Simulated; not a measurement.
Least gaps of 6 solids at two levels of theory, each on its r2SCAN cell, computed with a plane-wave code; one solid is withheld. Hybrids mostly run on coarser meshes. The set is drawn from solids with one anion, without Pb, Bi, Tl or Hg, whose band edges agree at both levels. The values are computed, spin-unpolarised, and not measurements.

| solid | r2SCAN (eV) | HSE06 (eV) | edges, r2SCAN |
| --- | --- | --- | --- |
| CaZnF4 (I4_1/a) | 6.05 | 7.76 | Γ |
| KRb2InF6 (Fm-3m) | 6.27 | 7.52 | L → Γ |
| BaF2 (fluorite) | 7.41 | 8.76 | K–Γ (0.39) → Γ |
| KRb2ScF6 (I4/m) | 7.55 | 8.82 | N → Γ |
| K2SiF6 (Fm-3m) | 8.60 | 9.92 | Γ |

Q: Fit a straight line y = a x + b, with x the r2SCAN gap and y the HSE06 gap.

A: n = 5, Σx = 35.880, Σy = 42.780, Σx² = 261.786, Σxy = 310.913. Then a = (nΣxy − ΣxΣy)/(nΣx² − (Σx)²) = 0.910 and b = (Σy − aΣx)/n = +2.025 eV. The standard error of a is 0.091, and the residuals are CaZnF4 +0.23, KRb2InF6 -0.21, BaF2 -0.01, KRb2ScF6 -0.08, K2SiF6 +0.07 eV.

Q: KF (rocksalt) has an r2SCAN gap of 6.91 eV. Predict its HSE06 gap.

A: 0.910 × 6.91 + (2.025) = 8.31 eV; the run gives 8.26 eV. The miss, -0.05 eV, is within the scatter of the fitted rows (largest residual 0.23 eV).

Q: Is the correction a rigid shift, or does it grow with the gap?

A: The slope, 0.910 ± 0.091, can't be told from one, so these rows are served by a rigid shift of +1.38 eV. The row-by-row corrections run from +1.25 to +1.71 eV.

No spin-orbit coupling is included; it can move band edges with weight on the heavy atoms by tenths of an eV.

Where an edge lies off the special points, it is a point of the mesh or the k point where a search put PBE's edge or least direct gap, reused for the other functionals, whose own edges may lie a little apart.

The meshes of the hybrids are coarse, so their gaps aren't converged to the digits shown.

Cost: 31 timed runs behind this (inputs of 2 to 12 atoms) took 0.84 s to 6.1 min of wall time each (median 17 s), on 2 to 4 threads of various AMD EPYC, Arm Neoverse and Intel Xeon processors, plus one NVIDIA H100 GPU for 3 of the runs. For example: PBE band structure (6 runs), 0.84 to 31 s each on 2 to 4 threads; HSE06 single point (6 runs), 17 s to 6.1 min each on 2 to 4 threads, plus one NVIDIA H100 GPU for 3 of the runs. The times give a sense of scale, and aren't a controlled comparison. The hosts were shared with other jobs. The program was a development build.
